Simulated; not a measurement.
A run of the program:

File input:

```
crystal:
  lattice:
    - [3.8186334614, 0.0, 0.0]
    - [-1.9093167307, 3.3070335853, 0.0]
    - [0.0, 0.0, 6.65419919]
  atoms:
    - { symbol: Ba, position: [0.6666666667, 0.3333333333, 0.75] }
    - { symbol: Ba, position: [0.3333333333, 0.6666666667, 0.25] }
    - { symbol: O, position: [0.0, 0.0, 0.0] }
    - { symbol: O, position: [0.0, 0.0, 0.5] }
hamiltonian:
  xc: { exchange: pbe, correlation: pbe, exx: { coeff: 0.25, omega: 0.3 } }
  pseudopotentials: { kind: paw }
kpoints:
  mp_grid: { grid: [4, 4, 2] }
scf:
  occupations: { method: fermi_dirac, width: 0.05 }
output:
  forces: true
  stress: true
  eigenvalues: true
```

Hardware: 1 × NVIDIA H100 80GB HBM3 with 2 threads of AMD EPYC 7R13 Processor (Zen 3), with other jobs on the host.

**Question.** Estimate the wall time of this run.

**Answer.** It took 8.1 s on 1 × NVIDIA H100 80GB HBM3 with 2 threads of AMD EPYC 7R13 Processor (Zen 3), with other jobs on the host, peak memory 1.6 GiB. Counts: scf iterations 15, plane waves 1631, k points 8, bands 20.
